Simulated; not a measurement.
**179Hf nuclear quadrupole resonance in Hf₃N₄**

Cell: a Materials Project structure (computed, not necessarily an observed phase), ions relaxed with PBE at fixed cell.

Space group Fd-3m:1 (No. 227); a = 9.0170 Å.

```csv
site,Wyckoff,site symmetry,x,y,z
Hf1,16d,.-3m,0.3750,0.3750,0.6250
Hf3,8a,-43m,0.7500,0.7500,0.2500
N,32e,.3m,0.6326,0.6326,0.8674
```

One atom of each set is listed; the run and its k-mesh use a cell of 14 atoms with edges of 6.38, 6.38, 6.38 Å.

All values are calculated (DFT, PBE, plane waves and PAW, scalar-relativistic, 420 eV cutoff, Γ-centred 6×6×6 k-points, Fermi–Dirac smearing 0.02 eV), not measured.

179Hf: I = 9/2, Q = 3793 mb (year-2017 value). Static lattice, zero field.

(1) The simulated lines lie at 26.9, 53.8, 80.7, 107.6 MHz. What are |C_Q|, η and |V_zz| at Hf?

## Answers

(1) For I = 9/2 and η = 0 the lines are |C_Q|/24 times 1, 2, 3 and 4; η shifts the lowest up most. Sites with |C_Q| under 0.05 MHz are left out. Here |C_Q| = 645 MHz, η = 0.00 and |V_zz| = 7.04 × 10²¹ V/m². The calculation gives V_zz negative; the lines don't show the sign. The site has 6 N at 2.19 Å.

An axis of threefold or higher order runs through Hf1, so V_zz lies along it and η is zero.

At this cell the PBE pressure is 5 GPa, so with PBE the cell would grow if it were relaxed. The entry's cell may itself be off. Without spin–orbit coupling the gradients at and beside Hf can be off by some per cent, at some sites by more.

A run of the calculation behind this (14 atoms in its input) took 23 s of wall time on one thread of Intel Xeon 6975P-C (Granite Rapids), with a peak memory of 0.7 GiB. The command was `dft run input.yaml --threads 1 --pin off --max-ram 2560MiB --backend cpu --events-out ev --progress --plain --runs-dir out`. The host was shared, so the time is rough. The program was a development build.
